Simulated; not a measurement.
## AlCu: how the occupation rule moves the results

Theory: DFT PBE, scalar-relativistic, plane waves, PAW.

```xyz
10
Lattice="6.0327 -2.0525 0.0000 6.0327 2.0525 0.0000 -3.9605 0.0000 5.6660" Properties=species:S:1:pos:R:3 pbc="T T T"
Al    4.0524    0.0000    2.8330
Al   -1.5082    0.0000    4.8331
Al    9.6130    0.0000    0.8329
Al    1.5316    0.0000    4.4025
Al    6.5732    0.0000    1.2635
Cu    0.0000    0.0000    0.0000
Cu    2.0115    0.0000    1.5412
Cu    6.0934    0.0000    4.1249
Cu   -0.4513    0.0000    2.5271
Cu    8.5561    0.0000    3.1390
```

```json
{
 "plane-wave cutoff": "420 eV",
 "Γ-centred k-mesh": "10×10×10",
 "spin treatment": "unpolarised"
}
```

The atoms are held and the occupation rule is swept. Energies are extrapolated to zero smearing and count from the reference run, 10×10×10 Γ-centred mesh, Gaussian smearing 0.1 eV. The cell isn't necessarily relaxed at this level. Pressure is positive in compression.

```csv
"rule, width (eV)",ΔE (meV/atom),"ΔF, free energy (meV/atom)",P (GPa),largest change of a force component (eV/Å)
Gaussian 0.1,0.00,0.00,0.67,0.000
Gaussian 0.02,-0.02,0.41,0.67,0.002
Gaussian 0.2,0.13,-1.46,0.69,0.003
Gaussian 0.5,0.64,-12.7,0.81,0.014
Fermi–Dirac 0.01,-0.02,0.40,0.67,0.002
```

Time and hardware: 5 timed runs behind this (PBE single point; inputs of 10 atoms) took 63 s to 1.9 min of wall time each (median 89 s), on 2 threads of AMD EPYC 7R13 (Zen 3) or Intel Xeon Platinum 8259CL (Skylake/Cascade Lake). The hosts were shared, and the program was a development build.
